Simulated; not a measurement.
**Zr: levels along high-symmetry lines**

```xyz
1
Lattice="-1.8100 1.8100 1.8100 1.8100 -1.8100 1.8100 1.8100 1.8100 -1.8100" Properties=species:S:1:pos:R:3 pbc="T T T"
Zr    0.0000    0.0000    0.0000
```

Conventional cell: a = 3.620 Å, b = 3.620 Å, c = 3.620 Å, α = 90.00°, β = 90.00°, γ = 90.00°. Zr (atom 1) has 8 Zr at 3.14 Å as nearest neighbours.

The cell comes from COD entry 9008559, which wasn't checked; take it as a given geometry.

Method: DFT, r2SCAN, all-electron LAPW, scalar-relativistic.

The runs use a Γ-centred 16×16×16 k mesh, Fermi–Dirac smearing of 0.03 eV, basis error target 0.5 meV/atom, no spin polarisation.

Points in fractions of the reciprocal vectors of this cell: Γ (0, 0, 0), H (0.5, -0.5, 0.5), N (0, 0, 0.5), P (0.25, 0.25, 0.25). The path joins them by straight lines in the order Γ–H–N–Γ–P–H–P–N; legs that retrace an earlier one aren't tabulated. Energies are in eV from the Fermi level.

Task: Metal or insulator at this level of theory?

Result: No gap opens: metallic or semimetallic.

Task: Tabulate bands 12 to 16, counted from the lowest band of the run, along the path.

Result: 
```tsv
k (1/Å)	point	band 12	band 13	band 14	band 15	band 16
0.00	Γ	-27.07	-5.68	1.29	1.29	1.29
0.35		-27.13	-5.00	1.19	1.19	1.61
0.69		-27.29	-3.34	0.70	1.28	1.28
1.04		-27.49	-1.94	-1.08	2.11	2.11
1.39		-27.66	-2.24	-2.20	3.84	3.84
1.74	H	-27.72	-2.64	-2.64	5.78	5.78
1.98		-27.66	-2.44	-2.40	4.26	4.33
2.23		-27.51	-2.01	-1.69	2.32	2.58
2.47		-27.31	-2.03	-0.60	0.76	2.12
2.72		-27.14	-2.59	-0.24	0.65	3.05
2.96	N	-27.08	-2.87	-0.58	1.41	3.78
3.21		-27.08	-2.90	-0.44	0.84	3.76
3.45		-27.08	-3.38	-0.04	0.35	3.48
3.70		-27.07	-4.42	0.52	0.73	2.57
3.94		-27.07	-5.34	1.06	1.19	1.62
4.19	Γ	-27.07	-5.68	1.29	1.29	1.29
4.49		-27.09	-5.17	0.99	0.99	1.87
4.79		-27.14	-3.85	0.18	0.18	3.57
5.09		-27.25	-2.18	-0.52	-0.52	4.05
5.39		-27.39	-0.78	-0.75	-0.75	4.42
5.69	P	-27.55	-0.59	-0.59	-0.59	4.56
5.99		-27.28	-1.22	-0.40	-0.40	4.39
6.29		-27.19	-1.07	-0.64	-0.64	4.07
6.60		-27.36	-1.46	-1.46	0.49	4.25
6.90		-27.61	-2.31	-2.31	3.26	5.05
7.20	H	-27.72	-2.64	-2.64	5.78	5.78
8.70	P	-27.55	-0.59	-0.59	-0.59	4.56
8.87		-27.41	-0.87	-0.76	-0.26	4.48
9.05		-27.27	-1.52	-0.79	0.20	4.26
9.22		-27.17	-2.20	-0.72	0.73	4.01
9.39		-27.10	-2.69	-0.63	1.21	3.84
9.57	N	-27.08	-2.87	-0.58	1.41	3.78
```

Cost: the run behind this needed 12 s on one thread of Arm Neoverse V2. Launch command: `dft run input.yaml --threads 1 --pin off --max-ram 2048MiB --backend cpu --events-out ev --progress --plain --runs-dir out`. The host was shared, and the program was a development build.
